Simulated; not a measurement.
# TaC (Fm-3m): a series of runs

The runs below take TaC through atomic charges, single point, with r2SCAN+rVV10+U, PBEsol.

Program: an electronic-structure code. These are calculated values, not measurements. Logs are shortened: lines on timing, memory, paths and dates and some standing lists are left out, and cuts for length are marked.

## Step 1: Starting point

It takes space group Fm-3m (No. 225, cubic). The conventional cell has a = 4.446 Å, b = 4.446 Å, c = 4.446 Å, α = 90.00°, β = 90.00°, γ = 90.00°. Ta (site symmetry m-3m) has 6 C at 2.22 Å as nearest neighbours. Around C (site symmetry m-3m) lie 6 Ta at 2.22 Å.

## Step 2: Atomic charges, r2SCAN+rVV10+U

Input file run.py:

```python
import json

import ase.io
import numpy as np

import dft as az

atoms = ase.io.read("TaC.xyz")

calculation = (
    az.Crystal.from_ase(atoms)
    .calculation()
    .kpoints(10, 10, 10)
    .functional("r2scan", dispersion="rvv10")
    .pseudopotentials(kind="paw")
    .hubbard(double_counting="fll")
    .hubbard("Ta", "d", u_eff=1.0)
    .occupations(method="methfessel_paxton", width=0.1)
    .populations()
    .bader_charges()
    .forces()
    .stress()
    .band_table(publish=True)
)
outcome = calculation.run(threads=2, events_out="events.jsonl")

report = outcome.report
for line in open("events.jsonl"):
    event = json.loads(line)
    if event["event"] == "scf_iter":
        d = event["data"]
        print(f"SCF {d['iter']:3d}  HF = {d['harris_foulkes_ev']:.6f} eV  dr2 = {d['dr2_ev']:.2e} eV")
    elif event["event"] in ("relax_step", "md_step"):
        d = event["data"]
        print(f"{event['event']} {d['step']:3d}  E = {d['lagrangian_ev']:.6f} eV")
np.set_printoptions(precision=5, suppress=True, linewidth=110)
print("converged:", report["converged"], "after", report["n_iterations"], "iterations")
print(f"free energy {report['free_energy_ev']:.6f} eV, Fermi level {report['fermi_energy_ev']:.4f} eV")
for key in ("band_edges_ev", "magnetization_mub", "site_moments_mub", "site_moments_nc_mub", "forces_ev_ang",
                "stress_gpa"):
    if report.get(key) is not None:
        print(key, np.array(report[key]), sep="\n")
```

Input file TaC.xyz:

```xyz
2
Lattice="0.0000000000 2.2230000000 2.2230000000 2.2230000000 0.0000000000 2.2230000000 2.2230000000 2.2230000000 0.0000000000" Properties=species:S:1:pos:R:3 pbc="T T T"
Ta     0.0000000000      0.0000000000      0.0000000000
C      2.2230000000      2.2230000000      2.2230000000
```

Potentials or basis: built-in PAW.

The run is started by

```bash
$ python run.py
```

Standard output:

```text
DeckWarning: basis.ecutwfc = 500 eV, auto-derived from the records' recommended cutoffs: set by Ta (their level for a meta-GGA)
PlacementWarning: RAYON_NUM_THREADS=2 ignored (pool sized by the plan → 2); use plan(threads=…)
SCF   1  HF = -10193.973470 eV  dr2 = 3.61e+00 eV
SCF   2  HF = -10193.490317 eV  dr2 = 9.12e-01 eV
SCF   3  HF = -10193.293859 eV  dr2 = 2.87e-02 eV
SCF   4  HF = -10193.326142 eV  dr2 = 1.33e-03 eV
SCF   5  HF = -10193.325854 eV  dr2 = 1.65e-04 eV
SCF   6  HF = -10193.325823 eV  dr2 = 2.47e-06 eV
SCF   7  HF = -10193.325827 eV  dr2 = 3.42e-07 eV
SCF   8  HF = -10193.325827 eV  dr2 = 1.30e-09 eV
converged: True after 8 iterations
free energy -10193.325827 eV, Fermi level 20.2498 eV
magnetization_mub
0.0
forces_ev_ang
[[-0.  0.  0.]
 [ 0. -0.  0.]]
stress_gpa
[[2.54074 0.      0.     ]
 [0.      2.54074 0.     ]
 [0.      0.      2.54074]]
```

bader_charges.tsv:

```text
# site	symbol	x_ang	y_ang	z_ang	partial_charge_e	electrons	volume_ang3	relative_density_drop	shared_charge_e	partial_wave_shift_e
# quadrature_error_electrons = 4.7e-4
0	Ta	0.0000	0.0000	0.0000	2.01837	70.98163	10.57	-	2.01837	0.00310
1	C	2.2230	2.2230	2.2230	-2.01837	8.01837	11.40	-	-2.01837	0.00310
```

populations.tsv:

```text
# site	symbol	l	j	q
# orbitals = lowdin
# n_electrons = 17.000000
# spilling = 0.003458
# projection_atom_Ta: [Kr 4d10 4f14] 5s2 5p6 5d3 6s2
# projection_atom_C: [He] 2s2 2p2
0	Ta	0_5S	-	1.943236
0	Ta	0_6S	-	0.476870
0	Ta	1_5P	-	5.985622
0	Ta	2_5D	-	3.685395
1	C	0_2S	-	1.285950
1	C	1_2P	-	3.564143
```

Wall time 10 s (2 threads of Arm Neoverse V2, shared host); peak memory 0.52 GiB.

Results:

| Quantity | Value |
| --- | --- |
| Free energy | -10193.3258 eV |
| Pressure | 2.5 GPa |
| Band gap on the k mesh | none (metal or under the smearing width) |
| Bader charges | Ta +2.02; C -2.02 e |

Eigenvalues of the final occupation matrices:
| site | spin | trace | eigenvalues |
| --- | --- | --- | --- |
| site 1 | 1 | 1.86 | 0.36 0.36 0.36 0.39 0.39 |

Caveat: the PAW data sets were made with another functional, which shifts forces and pressure a little; U without spin polarisation on a metal has little footing; pairwise dispersion overbinds metals, which lowers pressure and volume; the U is typed as a test and isn't derived for this compound.

## Step 3: Single point, PBEsol (cell strained at random at fixed volume)

Input file run.py:

```python
import json

import ase.io
import numpy as np
from ase.calculators.calculator import CalculationFailed, Calculator
from ase.stress import full_3x3_to_voigt_6_stress
from ase.units import GPa

import dft as az

class DftCalculator(Calculator):
    implemented_properties = ["energy", "free_energy", "forces", "stress", "magmom"]

    def calculate(self, atoms, properties, system_changes):
        super().calculate(atoms, properties, system_changes)
        structure = atoms.copy()
        structure.set_constraint()
        structure.set_momenta(None)
        structure.set_masses(None)
        outcome = (
            az.Crystal.from_ase(structure)
            .calculation()
            .basis(xc_grid=2)
            .kpoints(8, 8, 8)
            .functional("pbesol")
            .pseudopotentials(kind="nc", accuracy="standard", xc_functional="pbesol")
            .scf(tolerance=2e-10)
            .occupations(method="cold", width=0.05)
            .forces()
            .stress()
            .run(threads=2)
        )
        if not outcome.report["converged"]:
            raise CalculationFailed("SCF not converged")
        report = outcome.report
        self.results = {
            "free_energy": report["lagrangian_ev"],
            "energy": report["lagrangian_ev"],
            "forces": np.array(report["forces_ev_ang"]),
            "stress": -GPa * full_3x3_to_voigt_6_stress(report["stress_gpa"]),
            "magmom": report["magnetization_mub"],
        }

np.set_printoptions(precision=5, suppress=True, linewidth=110)
atoms = ase.io.read("POSCAR", format="vasp")
atoms.calc = DftCalculator()
print(f"free energy {atoms.get_potential_energy():.6f} eV")
print("forces (eV/A)", atoms.get_forces(), sep="\n")
print("stress (GPa, Voigt, tension positive)", atoms.get_stress() / GPa, sep="\n")
print(f"moment {atoms.get_magnetic_moment():.4f} muB")
```

Input file POSCAR:

```
TaC
1.0
   -0.0615060000      2.1772840000      2.2096270000
    2.1499970000     -0.0362090000      2.1843300000
    2.2119250000      2.2139150000     -0.0981370000
Ta C
1 1
Direct
    0.0000000000      0.0000000000      0.0000000000
    0.5000000000      0.5000000000      0.5000000000
```

Potentials or basis: PseudoDojo PBEsol.

The run is started by

```bash
$ python run.py
```

It took 7.3 s on 2 threads of Arm Neoverse V2, shared host; peak memory 0.58 GiB.

The run converged. Its results:

```yaml
Free_energy: -1935.6766 eV
Pressure: -1.1 GPa
```

Stress tensor (GPa, compression positive):
```
 1.61 -0.56 10.12
-0.56  0.10  5.47
10.12  5.47 -5.14
```

The run has no spin-orbit coupling, so splittings on Ta are missing.
